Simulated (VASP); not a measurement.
LaSb:

```xyz
2
Lattice="0.0000 3.2450 3.2450 3.2450 0.0000 3.2450 3.2450 3.2450 0.0000" Properties=species:S:1:pos:R:3 pbc="T T T"
La    0.0000    0.0000    0.0000
Sb    3.2450    3.2450    3.2450
```

Base run:

| Property | Result |
| --- | --- |
| Program | VASP 6.6.1 |
| Functional | LDA |
| Potentials or basis | VASP PAW LDA potentials, release 64 (La, Sb) |
| Cutoff | 520 eV |
| k mesh | 8 × 8 × 8 |
| Occupations | gaussian, width 0.1 eV |
| Spin | no spin polarisation |

Its results: band gap on the k mesh none (metal or under the smearing width); pressure -2.3 GPa.

The run is repeated on the same cell with these changes: functional from LDA to PBE; potentials or basis from VASP PAW LDA potentials, release 64 (La, Sb) to VASP PAW PBE potentials, release 64 (La, Sb). What comes out?

Band gap on the k mesh none (metal or under the smearing width); pressure 1.4 GPa.

Wall time of the runs with 2 atoms in the input: PBE single point, 29 s; LDA single point, 35 s. They ran on one MPI rank of Intel Xeon Platinum 8375C (Ice Lake). This isn't a like-for-like benchmark. The hosts were shared, so the times are rough.
